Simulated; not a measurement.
Crystal: SrMn2P2.

```
CELL_PARAMETERS angstrom
3.85173 0.00000 0.00000
-1.92586 3.33569 0.00000
0.00000 0.00000 7.12575
ATOMIC_POSITIONS crystal
Sr 0.00000 0.00000 0.00000
Mn 0.33333 0.66667 0.61223
Mn 0.66667 0.33333 0.38777
P 0.33333 0.66667 0.29406
P 0.66667 0.33333 0.70594
```

The cell is a database's computed one.

Alike in all runs: program unnamed; functional PBE; potentials or basis built-in PAW; cutoff 420 eV (not typed: the program's choice for these potentials); k mesh 6 × 6 × 3; occupations fermi-dirac, width 0.05 eV; hubbard terms Mn d U = 4 eV.

Starts and where they ended:

| start | free energy over the lowest (meV/atom) | net moment (μB) | site or absolute moments (μB) | gap |
| --- | --- | --- | --- | --- |
| collinear spin, random start of up to 3.08 μB | 169.9 | -8.83 | Sr -0.08; Mn -3.78; P +0.05 | none (metal or under the smearing width) |
| collinear spin, ferromagnetic start of up to 4 μB | 169.9 | 8.83 | Sr +0.08; Mn +3.78; P -0.05 | none (metal or under the smearing width) |
| no spin polarisation | 1034.0 | - | - | - |
| collinear spin, antiferromagnetic start of up to 4 μB | 0.0 | 0.00 | Sr -0.00; Mn +3.70, -3.70; P +0.02, -0.02 | none (metal or under the smearing width) |
| collinear spin, ferrimagnetic start of up to 4 μB | 0.0 | 0.00 | Sr -0.00; Mn +3.70, -3.70; P +0.02, -0.02 | none (metal or under the smearing width) |

The spin-polarised runs without a constraint all converged, yet they end up to 170 meV/atom apart: a converged run can sit in a state that isn't the lowest. Allowing spin polarisation gains 1034 meV/atom. A still lower state may exist.

Caveats: the cell is far from rest, so the order of the states can change on relaxing; the U is typed as a test and isn't derived for this compound; the magnetic or orbital state may not be the lowest (some runs); forces of over 1 eV/Å show positions far from the minimum, so gaps and moduli don't describe the material at rest (some runs).

Cost: 5 timed runs behind this (PBE+U single point; inputs of 5 atoms) took 1.5 to 4.8 s of wall time each (median 3.6 s), on 2 threads of AMD EPYC 9B45 (Zen 5). Launch command: `dft run input.yaml --threads 2 --pin off --max-ram 5632MiB --backend cpu --events-out ev --progress --plain --runs-dir out`. The hosts were shared, so the times are rough. The program was a development build.
